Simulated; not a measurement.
Here is a calculation.

input.yaml

```yaml
crystal:
  lattice: { a: 4.358, b: 4.358, c: 4.358, alpha: 90.0, beta: 90.0, gamma: 90.0 }
  space_group: 216
  reduce_to_primitive: true
  atoms:
    - { symbol: Si, wyckoff: "4a", position: [0.0, 0.0, 0.0] }
    - { symbol: C, wyckoff: "4c", position: [0.25, 0.25, 0.25] }
hamiltonian:
  xc: revpbe
  pseudopotentials: { kind: paw }
kpoints:
  mp_grid: { grid: [8, 8, 8] }
scf:
  occupations: { method: fixed }
output:
  forces: true
  stress: true
elastic:
  mode: clamped_ion
  stencil: two_point
```

Potentials or basis: built-in PAW.

Command:

```console
$ dft run input.yaml --threads 1 --pin off --max-ram 2560MiB --backend cpu --events-out ev --progress --plain --runs-dir out
```

Problem. Estimate the clamped-ion elastic constants C11, C12, C44.

Solution. 399, 145, 276 GPa.

Problem. Predict the Voigt bulk modulus.

Solution. 230 GPa.

Problem. What does it give for the band gap on the k mesh?

Solution. 1.36 eV, indirect (least direct gap 4.55 eV).

Problem. Predict the pressure.

Solution. 5.7 GPa.

Elastic tensor in Voigt notation (GPa, ions clamped, in the Cartesian axes of the cell as first typed):
```
399 145 145   0   0   0
145 399 145   0   0   0
145 145 399   0   0   0
  0   0   0 276   0   0
  0   0   0   0 276   0
  0   0   0   0   0 276
```

Caveat: the cell is more than 3 GPa from zero pressure, which shifts response properties; the PAW data sets come from PBE, with cores solved anew for the run's functional, which leaves a small shift of forces and pressure.

**Measured values to compare with.**

From “Insight into the structural, elastic and electronic properties of a new orthorhombic 6O-SiC polytype”, 2020, pmc:7200658, for a bulk crystal of SiC: band gap 2.4 eV (indirect).

Against the measured gap of SiC, 2.4 eV (indirect; quoted in “Insight into the structural, elastic and electronic properties of a new orthorhombic 6O-SiC polytype”, 2020, pmc:7200658), the calculated 1.36 eV is off by -1.04 eV. The value is that of revPBE on a finite k mesh, which can miss the band edges, without temperature or zero-point motion. Semilocal functionals fall short of measured gaps as a rule.

Timing: the revPBE elastic-constant run behind this (2 atoms in its input) needed 4.7 s of wall time on one thread of AMD EPYC 7B13 (Zen 3), with a peak memory of 0.37 GiB. The host was shared with other jobs. The program was a development build.
